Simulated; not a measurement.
# LiBr: the effect of functional

Crystal: LiBr.

```
CELL_PARAMETERS angstrom
0.00000 2.76887 2.76887
2.76887 0.00000 2.76887
2.76887 2.76887 0.00000
ATOMIC_POSITIONS crystal
Br 0.50000 0.50000 0.50000
Li 0.00000 0.00000 0.00000
```

The cell isn't the ideal one: volume scaled by 1.02.

Alike in all runs:

```yaml
Program: an electronic-structure code
Task: single point
Potentials_or_basis: built-in PAW
k_mesh: 8 × 8 × 8
Occupations: fermi-dirac, width 0.05 eV
Spin: no spin polarisation
```

```tsv
functional	cutoff	gap on the mesh (eV)	pressure (GPa)
LDA	420 eV (not typed: the program's choice for these potentials)	?	?
PBEsol	420 eV (not typed: the program's choice for these potentials)	4.68	-1.7
r2SCAN	500 eV (not typed: the program's choice for these potentials)	5.73	-0.8
```

What does the run with functional LDA give?

gap on the mesh 4.56 eV; pressure -3.2 GPa.

Caveats: the PAW data sets come from PBE, with cores solved anew for the run's functional, which leaves a small shift of forces and pressure.

Wall times with 2 atoms in the input: LDA single point, 0.46 s; PBEsol single point, 0.48 s; r2SCAN single point, 1.1 s. They ran on 2 threads of Arm Neoverse V2. This isn't a like-for-like benchmark. The hosts were shared, so the times are rough. The program was a development build.
